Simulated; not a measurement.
Input of a run:

File input.yaml:

```yaml
crystal:
  lattice:
    - [3.18, 0.0, 0.0]
    - [0.0, 3.18, 0.0]
    - [0.0, 0.0, 3.18]
  atoms:
    - { symbol: Pd, position: [0.0, 0.0, 0.0] }
    - { symbol: Ti, position: [0.5, 0.5, 0.5] }
hamiltonian:
  xc: lda
  pseudopotentials: { kind: paw }
kpoints:
  mp_grid: { grid: [6, 6, 6] }
scf:
  occupations: { method: fermi_dirac, width: 0.05 }
phonons:
  method: dfpt
  qmesh: [2, 2, 2]
  temperatures: { t_max: 1000, t_step: 100 }
  qpath:
    path:
      - [[0.0, 0.0, 0.0], [0.0, 0.5, 0.0], [0.5, 0.5, 0.0], [0.0, 0.0, 0.0], [0.5, 0.5, 0.5], [0.0, 0.5, 0.0]]
      - [[0.5, 0.5, 0.0], [0.5, 0.5, 0.5]]
    npoints: 8
```

Potentials or basis: built-in PAW.

Command:

```bash
$ dft run input.yaml --threads 2 --pin off --max-ram 5632MiB --backend cpu --events-out ev --progress --plain --runs-dir out
```

Predict the highest phonon frequency.

198 cm⁻¹.

Predict the most unstable mode.

97i cm⁻¹.

What does it give for the band gap on the k mesh?

None (metal or under the smearing width).

Phonon frequencies in cm⁻¹ (negative: imaginary):
```tsv
q point	frequencies
(0.000, 0.000, 0.000)	0 0 0 144 144 144
(0.000, 0.000, -0.500)	34 59 59 143 143 198
(0.000, -0.500, -0.500)	-97 -97 26 118 196 196
(-0.500, -0.500, -0.500)	-21 -21 -21 160 160 160
```

Caveat: some modes are imaginary; the q mesh is small, so phonon branches between its points and thermal values are rough.

Time and hardware: the LDA phonon run behind this needed 7.1 s (wall time) on 2 threads of AMD EPYC 9R45 (Zen 5), with a peak memory of 0.54 GiB. The host was shared with other jobs. The program was a development build.
